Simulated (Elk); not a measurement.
# NaI under changes of volume

One of the cells (33.899 Å³/atom); the others are scaled copies at fixed shape and fractional positions:

```
CELL_PARAMETERS angstrom
0.00000 3.23640 3.23640
3.23640 0.00000 3.23640
3.23640 3.23640 0.00000
ATOMIC_POSITIONS crystal
I 0.50000 0.50000 0.50000
Na 0.00000 0.00000 0.00000
```

```yaml
Program: Elk 11.2.3 (patched build)
Functional: LDA
Potentials_or_basis: APW+lo converged
rgkmax: 10
k_mesh: 7 × 7 × 7
Occupations: fermi-dirac, width 0.05 eV
Spin: no spin polarisation
```

```tsv
volume (Å³/atom)	energy over the lowest point (meV/atom)	gap on the mesh (eV)
31.865	0.00	3.50
32.543	?	?
33.221	8.97	3.38
33.899	15.34	3.33
34.577	22.78	3.28
35.255	31.10	3.23
35.933	40.27	3.19
```

Q: What does the run at 32.543 Å³/atom give?

A: Energy over the lowest point 3.80 meV/atom; gap on the mesh 3.44 eV.

Worked out: A Birch-Murnaghan fit of order 3 (a polynomial in V^(-2/3)) to the other rows has no minimum within the range. It gives 3.80 meV/atom at 32.543 Å³/atom, against the run's 3.80. A straight line through the other rows of the gap, of slope -2.59 eV per unit of ln V (its deformation potential), gives 3.44 eV, against the run's 3.44.

Energies are extrapolated to zero smearing.

Caveats: spin-orbit coupling is left out, which moves the levels of the heavy elements; some core charge leaks from the spheres.

Timing: 7 timed runs behind this (LDA equation of state; inputs of 2 atoms) took 23 to 28 s of wall time each (median 25 s), on 4 threads of Arm Neoverse V2. Launch command: `OMP_NUM_THREADS=4 elk`. The hosts were shared, so the times are rough.
